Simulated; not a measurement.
# Response of CaCd to small distortions

```
Ca Cd
1.0
     3.80926    0.00000    0.00000
     0.00000    3.80926    0.00000
     0.00000    0.00000    3.80926
Ca Cd
1 1
Direct
  0.00000 0.00000 0.00000
  0.50000 0.50000 0.50000
```

Atoms are numbered in the order listed.

Conventional cell: a = 3.809 Å, b = 3.809 Å, c = 3.809 Å, α = 90.00°, β = 90.00°, γ = 90.00°. Ca (atom 1) is surrounded by 8 Cd at 3.30 Å. Around Cd (atom 2) lie 8 Ca at 3.30 Å.

Structure from Materials Project entry mp-1073 (possibly hypothetical), not relaxed further.

Computed with an electronic-structure code, DFT, PBEsol, all-electron LAPW, scalar-relativistic.

Numerical set-up: a Γ-centred 10×10×10 k mesh, Fermi–Dirac smearing of 0.05 eV, basis error target 0.5 meV/atom, no spin polarisation.

The unchanged cell is at -1.04 GPa.

In a metal, stresses and small energies carry noise from the k mesh.

x, y and z are the Cartesian axes of the cell as listed; fractional coordinates follow a strain, and an engineering shear is twice the off-diagonal strain component.

Question: One change gave: energy change +4 meV/atom; stress change (xx, yy, zz, yz, xz, xy) 0.04, 0.04, 0.14, 0.00, 0.00, -1.23 GPa, compression positive. Which change was it?
A. atom 2 (Cd) moved by (0.0354, 0.0354, 0.0000) Å
B. xy engineering shear strain of -1 %
C. xy engineering shear strain of +4 %

Answer: C. For xy engineering shear strain of -1 %: energy change under 1 meV/atom; stress change (xx, yy, zz, yz, xz, xy) 0.00, 0.00, 0.01, 0.00, 0.00, 0.31 GPa, compression positive. For atom 2 (Cd) moved by (0.0354, 0.0354, 0.0000) Å: energy change +1 meV/atom; stress change (xx, yy, zz, yz, xz, xy) 0.02, 0.02, 0.03, 0.00, 0.00, 0.02 GPa, compression positive; change of the force on Cd2 (-0.077, -0.077, 0.000) eV/Å.

Question: What force constant does this one finite step give for Cd2 along its displacement (all its periodic images move with it)?

Answer: k = −ΔF·u/|u|² = 2.18 eV/Å², so the force pulls the atom back.

Timing: 4 timed runs behind this (inputs of 2 atoms) took 15 to 44 s of wall time each, on one thread of Arm Neoverse V2 (where recorded). Launch command of the longest: `dft run input.yaml --threads 1 --pin off --max-ram 2048MiB --backend cpu --events-out ev --progress --plain --runs-dir out`. Some hosts were shared, so the times are rough. The program was a development build.
